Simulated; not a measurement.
## Fe2Si: energy against total moment

Computed with an electronic-structure code, DFT PBE, scalar-relativistic, plane waves, PAW.

```
CELL_PARAMETERS angstrom
4.05200 0.00000 0.00000
-2.02600 3.50913 0.00000
0.00000 0.00000 5.08500
ATOMIC_POSITIONS crystal
Fe 0.00000 0.00000 0.00000
Fe 0.00000 0.00000 0.50000
Fe 0.33333 0.66667 0.78000
Fe 0.66667 0.33333 0.22000
Si 0.33333 0.66667 0.28000
Si 0.66667 0.33333 0.72000
```

| Item | Value |
| --- | --- |
| plane-wave cutoff | 420 eV |
| Γ-centred k-mesh | 12×12×8 |
| occupation rule | Gaussian smearing, 0.1 eV |

The total moment of the cell is held at each value, at fixed atoms.

Site moments are spin moments in atom-centred spheres that scale with the neighbour distance.

```tsv
held moment (μB/cell)	E above lowest (meV/atom)	P (GPa)	site moments (μB)
0.00	199.6	-21.4	none over 0.05
2.50	66.7	-15.9	Fe +2.32, Fe +1.41, Fe -0.56 (×2)
5.00	27.0	-16.1	Fe +2.57, Fe +1.46, Fe +0.61 (×2)
7.50	0.0	-10.9	Fe +2.59, Fe +2.01, Fe +1.56 (×2)
10.00	94.9	-1.6	Fe +2.82, Fe +2.57, Fe +2.23 (×2)
12.50	445.9	13.0	Fe +3.04, Fe +2.99, Fe +2.77 (×2)
15.00	1069.1	30.3	Fe +3.29, Fe +3.39, Fe +3.20 (×2)
17.50	2002.9	48.9	Fe +3.64, Fe +3.72, Fe +3.56 (×2)
20.00	3243.9	70.3	Fe +3.99, Fe +4.06, Fe +3.87 (×2)
```

Cost: 9 runs of about 13 core-minutes in all, on Arm Neoverse V1 (shared hosts).